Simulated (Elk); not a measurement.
The system is SnO2 (Cassiterite).

```
Sn O
1.0
     4.73800    0.00000    0.00000
     0.00000    4.73800    0.00000
     0.00000    0.00000    3.18650
Sn O
2 4
Cartesian
  2.3690 2.3690 1.5933
  0.0000 0.0000 0.0000
  3.8240 0.9140 1.5933
  3.2830 3.2830 0.0000
  0.9140 3.8240 1.5933
  1.4550 1.4550 0.0000
```

Base run:

* Program: Elk 11.2.3 (patched build)
* Functional: PBEsol
* Potentials or basis: APW+lo
* rgkmax: 8
* k mesh: 6 × 6 × 8
* Occupations: fermi-dirac, width 0.05 eV
* Spin: no spin polarisation

Its results: band gap on the k mesh 1.17 eV, direct.

**Question.** The run is repeated on the same cell with these changes: functional from PBEsol to TB-mBJ. What comes out?

**Answer.** Band gap on the k mesh 3.16 eV, direct.

Caveats: spin-orbit coupling is left out, which moves the levels of the heavy elements; some core charge leaks from the spheres; this is a model potential without an energy functional, so only levels have meaning (some runs).

Wall-clock times with 6 atoms in the input: PBEsol band structure, 2.4 min; TB-mBJ band structure, 9.9 min. They ran on 8 threads of Arm Neoverse V1. Launch command: `OMP_NUM_THREADS=8 elk`. Each time covers all that its run computed. The hosts were shared, so the times are rough.
